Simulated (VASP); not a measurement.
A run of VASP 6.6.1 is set up as follows.

File INCAR:

```
PREC     = Accurate       # precision mode
ENCUT    = 520            # plane-wave cutoff, eV
EDIFF    = 1E-8           # SCF threshold, eV
ISMEAR   = -1             # smearing method
SIGMA    = 0.02           # smearing width, eV
LREAL    = F              # projectors in reciprocal space
LASPH    = T              # aspherical terms in the spheres
NELM     = 60             # most SCF steps
ALGO     = Normal         # electronic algorithm
ISIF     = 2              # what is computed and relaxed
LWAVE    = F              # write WAVECAR
LCHARG   = F              # write CHGCAR
GGA      = PE             # functional
LEFG     = T            
NBANDS   = 44             # bands
```

Contents of KPOINTS:

```
Automatic mesh
0
Gamma
  5 5 5
```

POSCAR

```
MgF2
1.0
    5.0123390000      0.0000000000      0.0000000000
    0.0000000000      5.0123390000      0.0000000000
    0.0000000000      0.0000000000      5.0123390000
Mg F
4 8
Direct
    0.0000000000      0.5000000000      0.5000000000
    0.5000000000      0.5000000000      0.0000000000
    0.5000000000      0.0000000000      0.5000000000
    0.0000000000      0.0000000000      0.0000000000
    0.3399270000      0.1600730000      0.8399270000
    0.1600730000      0.8399270000      0.3399270000
    0.8399270000      0.3399270000      0.1600730000
    0.6600730000      0.6600730000      0.6600730000
    0.3399270000      0.3399270000      0.3399270000
    0.1600730000      0.6600730000      0.8399270000
    0.8399270000      0.1600730000      0.6600730000
    0.6600730000      0.8399270000      0.1600730000
```

Potentials or basis: VASP PAW PBE potentials, release 64 (Mg, F).

Launch:

```bash
$ cat potpaw_PBE.64/Mg/POTCAR potpaw_PBE.64/F/POTCAR > POTCAR
$ mpirun -np 1 vasp_std > vasp.out
```

(1) Estimate the band gap on the k mesh.

(2) Predict the pressure.

## Answers

(1) 6.69 eV, direct.

(2) -0.7 GPa.

Caveat: an odd mesh through Γ misses points on the zone boundary, where band edges often lie.

The VASP run behind this (12 atoms in its input) took 34 s of wall time on one MPI rank of Intel Xeon Platinum 8559C (Emerald Rapids). The host was shared, so the time is rough.
